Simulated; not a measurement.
**Pb: the effect of functional**

Crystal: Pb.

```
Pb
1.0
    -2.01849    2.01849    2.01849
     2.01849   -2.01849    2.01849
     2.01849    2.01849   -2.01849
Pb
1
Direct
  0.00000 0.00000 0.00000
```

This isn't the form of Pb at room conditions, which is fcc.

The cell isn't the ideal one: volume scaled by 1.06.

Alike in all runs:

| Quantity | Value |
| --- | --- |
| Program | unnamed code |
| Task | single point |
| Potentials or basis | all-electron LAPW, scalar-relativistic |
| Cutoff | 155 eV (chosen from the basis error) |
| Basis error allowed | 0.001 eV/atom |
| k mesh | 9 × 9 × 9 |
| Occupations | fermi-dirac, width 0.05 eV |
| Spin | no spin polarisation |

```tsv
functional	pressure (GPa)
LDA	?
PBEsol	-3.7
r2SCAN	-2.5
```

**Question.** What does the run with functional LDA give?

**Answer.** Pressure -5.0 GPa.

Runs at the PBE level aren't shown here.

Wall times: PBEsol single point, 3 s; LDA single point, 3.2 s; r2SCAN single point, 4.5 s. They ran on one thread of Arm Neoverse V2. This isn't a like-for-like benchmark. The hosts were shared, and the program was a development build.
